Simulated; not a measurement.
I need the orbital character of the bands of ZrMo2, space group Fd-3m. Use the DFT code, driven from Python. Use: PBEsol, PAW, cutoff 490 eV, 6×6×6 k-points, Fermi-Dirac smearing of 0.1 eV.

```
CELL_PARAMETERS angstrom
0.00000 3.79000 3.79000
3.79000 0.00000 3.79000
3.79000 3.79000 0.00000
ATOMIC_POSITIONS crystal
Zr 0.00000 0.00000 0.00000
Zr 0.25000 0.25000 0.25000
Mo 0.62500 0.62500 0.62500
Mo 0.12500 0.62500 0.62500
Mo 0.62500 0.62500 0.12500
Mo 0.62500 0.12500 0.62500
```

Script `zrmo2_fatbands.py`:
```python
# -*- coding: utf-8 -*-
from pathlib import Path

import dft as az
import pandas as pd

structure = (
    az.Lattice.of((0.0, 3.79, 3.79), (3.79, 0.0, 3.79), (3.79, 3.79, 0.0))
    .atom("Zr", (0.0, 0.0, 0.0))
    .atom("Zr", (0.25, 0.25, 0.25))
    .atom("Mo", (0.625, 0.625, 0.625))
    .atom("Mo", (0.125, 0.625, 0.625))
    .atom("Mo", (0.625, 0.625, 0.125))
    .atom("Mo", (0.625, 0.125, 0.625))
)

points = {"K": (0.375, 0.375, 0.75), "G": (0.0, 0.0, 0.0), "L": (0.5, 0.5, 0.5), "W": (0.5, 0.25, 0.75), "X": (0.5, 0.0, 0.5)}
calc = structure.calculation()
calc = calc.functional(az.Functional.PBESOL).basis(18 * az.Ha)
calc = calc.kpoints(spacing=0.26)
calc = calc.occupations(az.OccupationsMethod.FERMI_DIRAC, width=0.1)
calc = calc.band_structure(list(points.values()), intervals=1)
calc = calc.fat_bands()
planned = calc.session().plan(threads=1)
facts = planned.describe()
print("plan:", facts["n_bands"], "bands,", len(facts["kpoints_frac"]), "k-points, plane waves", facts["n_pw_range"], "grid", facts["fft_dense"])
done = planned.execute()
data = done.report
file = Path(done.write_results("results")) / "fatbands.tsv"
names = file.read_text().splitlines()[0].lstrip("# ").split("\t")
table = pd.read_csv(file, sep="\t", comment="#", names=names)
near = table[table.e_minus_ef.abs() < 2]
for ik, label in enumerate(points):
    print(label)
    for _, row in near[near.ik == ik].iterrows():
        main = row[names[4:]].astype(float).nlargest(2)
        print(f"   band {int(row.band):3d} {row.e_minus_ef:7.3f} eV  " + ", ".join(f"{k} {v:.2f}" for k, v in main.items()))
```

Output of `python zrmo2_fatbands.py`:
```text
plan: 48 bands, 16 k-points, plane waves [2662, 2733] grid [40, 40, 40]
K
   band  33  -1.932 eV  mo3_l2_4D 0.20, mo5_l2_4D 0.20
   band  34  -1.540 eV  mo3_l2_4D 0.25, mo5_l2_4D 0.25
   band  35  -1.492 eV  mo2_l2_4D 0.18, mo4_l2_4D 0.18
   band  36  -1.429 eV  mo3_l2_4D 0.27, mo5_l2_4D 0.27
   band  37  -1.229 eV  mo2_l2_4D 0.23, mo4_l2_4D 0.23
   band  38  -0.811 eV  mo2_l2_4D 0.18, mo4_l2_4D 0.18
   band  39  -0.494 eV  mo2_l2_4D 0.19, mo4_l2_4D 0.19
   band  40  -0.327 eV  mo2_l2_4D 0.25, mo4_l2_4D 0.25
   band  41   0.306 eV  mo3_l2_4D 0.25, mo5_l2_4D 0.25
   band  42   0.730 eV  mo3_l2_4D 0.20, mo5_l2_4D 0.20
   band  43   0.736 eV  mo2_l2_4D 0.24, mo4_l2_4D 0.24
   band  44   1.805 eV  zr0_l2_4D 0.22, zr1_l2_4D 0.22
G
   band  34  -0.553 eV  zr0_l2_4D 0.47, zr1_l2_4D 0.47
   band  35  -0.553 eV  zr0_l2_4D 0.47, zr1_l2_4D 0.47
   band  36   0.362 eV  zr0_l2_4D 0.40, zr1_l2_4D 0.40
   band  37   0.362 eV  zr0_l2_4D 0.40, zr1_l2_4D 0.40
   band  38   0.362 eV  zr0_l2_4D 0.40, zr1_l2_4D 0.40
   band  39   0.789 eV  mo2_l2_4D 0.27, zr0_l2_4D 0.20
   band  40   0.789 eV  mo4_l2_4D 0.24, zr0_l2_4D 0.20
   band  41   0.789 eV  mo5_l2_4D 0.21, zr0_l2_4D 0.20
   band  42   1.320 eV  mo2_l2_4D 0.18, mo3_l2_4D 0.18
   band  43   1.320 eV  mo2_l2_4D 0.18, mo3_l2_4D 0.18
   band  44   1.796 eV  mo2_l2_4D 0.34, mo5_l2_4D 0.33
   band  45   1.796 eV  mo5_l2_4D 0.36, mo3_l2_4D 0.36
   band  46   1.796 eV  mo2_l2_4D 0.37, mo4_l2_4D 0.36
L
   band  32  -1.515 eV  mo4_l2_4D 0.32, mo5_l2_4D 0.22
   band  33  -1.515 eV  mo3_l2_4D 0.33, mo5_l2_4D 0.22
   band  34  -1.455 eV  mo3_l2_4D 0.20, mo4_l2_4D 0.20
   band  35  -1.289 eV  mo2_l2_4D 0.58, zr0_l2_4D 0.19
   band  36  -1.289 eV  mo2_l2_4D 0.58, zr0_l2_4D 0.19
   band  37  -0.923 eV  mo2_l2_4D 0.92, zr0_l1_4P 0.01
   band  38  -0.923 eV  mo2_l2_4D 0.92, zr0_l1_4P 0.01
   band  39  -0.822 eV  mo2_l2_4D 0.79, mo2_l0_5S 0.15
   band  40   1.358 eV  mo2_l2_4D 0.37, zr0_l2_4D 0.30
   band  41   1.358 eV  mo2_l2_4D 0.37, zr0_l2_4D 0.30
   band  42   1.456 eV  mo4_l2_4D 0.51, mo5_l2_4D 0.35
   band  43   1.456 eV  mo3_l2_4D 0.56, mo5_l2_4D 0.26
   band  44   1.489 eV  zr0_l2_4D 0.40, zr1_l2_4D 0.40
   band  45   1.489 eV  zr0_l2_4D 0.40, zr1_l2_4D 0.40
   band  46   1.577 eV  mo3_l2_4D 0.33, mo4_l2_4D 0.33
W
   band  32  -1.891 eV  mo3_l2_4D 0.29, mo4_l2_4D 0.20
   band  33  -1.891 eV  mo2_l2_4D 0.29, mo5_l2_4D 0.20
   band  34  -1.707 eV  mo3_l2_4D 0.24, mo5_l2_4D 0.19
   band  35  -1.707 eV  mo2_l2_4D 0.24, mo4_l2_4D 0.19
   band  36  -0.933 eV  mo2_l2_4D 0.23, mo4_l2_4D 0.18
   band  37  -0.933 eV  mo3_l2_4D 0.23, mo5_l2_4D 0.18
   band  38  -0.773 eV  mo4_l2_4D 0.29, mo3_l2_4D 0.28
   band  39  -0.773 eV  mo5_l2_4D 0.29, mo2_l2_4D 0.28
   band  40  -0.240 eV  zr0_l2_4D 0.19, zr1_l2_4D 0.19
   band  41  -0.240 eV  zr0_l2_4D 0.19, zr1_l2_4D 0.19
   band  42   0.680 eV  mo2_l2_4D 0.35, mo5_l2_4D 0.24
   band  43   0.680 eV  mo3_l2_4D 0.35, mo4_l2_4D 0.24
X
   band  32  -1.608 eV  mo2_l2_4D 0.24, mo5_l2_4D 0.24
   band  33  -1.608 eV  mo3_l2_4D 0.24, mo4_l2_4D 0.24
   band  34  -1.270 eV  mo3_l2_4D 0.19, mo4_l2_4D 0.19
   band  35  -1.270 eV  mo2_l2_4D 0.19, mo5_l2_4D 0.19
   band  36  -1.185 eV  mo3_l2_4D 0.24, mo4_l2_4D 0.24
   band  37  -1.185 eV  mo2_l2_4D 0.24, mo5_l2_4D 0.24
   band  38  -0.991 eV  mo2_l2_4D 0.16, mo5_l2_4D 0.16
   band  39  -0.991 eV  mo3_l2_4D 0.16, mo4_l2_4D 0.16
   band  40  -0.506 eV  mo2_l2_4D 0.46, mo5_l2_4D 0.46
   band  41  -0.506 eV  mo3_l2_4D 0.46, mo4_l2_4D 0.46
   band  42   1.400 eV  zr0_l2_4D 0.25, zr1_l2_4D 0.25
   band  43   1.400 eV  zr0_l2_4D 0.25, zr1_l2_4D 0.25
   band  44   1.686 eV  mo2_l2_4D 0.45, mo5_l2_4D 0.45
   band  45   1.686 eV  mo3_l2_4D 0.45, mo4_l2_4D 0.45
   band  46   1.719 eV  mo3_l2_4D 0.35, mo4_l2_4D 0.35
   band  47   1.719 eV  mo2_l2_4D 0.35, mo5_l2_4D 0.35
```

Caveats:
- The computed bands are complete only to about 1.7 eV above the Fermi level.
- For a metal this k-point mesh is coarse: on a finer one energies can move by several to tens of meV an atom and pressures by half a GPa or more, differences at one mesh by less.
- The starting cell is as deposited in a crystallographic database; the results hold for this polymorph, which needn't be the stable one.
- Gaps and levels are Kohn-Sham values on a finite set of k-points, without spin-orbit coupling.
- Energies are less the Fermi level and bands count from 0. Only the largest channels are printed, equivalent atoms hold more, and in degenerate sets the split between sites is arbitrary; shells that the potentials lack have no channel.
- Finished in 4.9 s on 1 thread of Intel(R) Xeon(R) Platinum 8488C (Sapphire Rapids) (shared host), peak memory 0.54 GiB.

(A comment or docstring line of the script was reworded after the run, the code is as it ran; lines on the test bed's own set-up are left out of the output.)
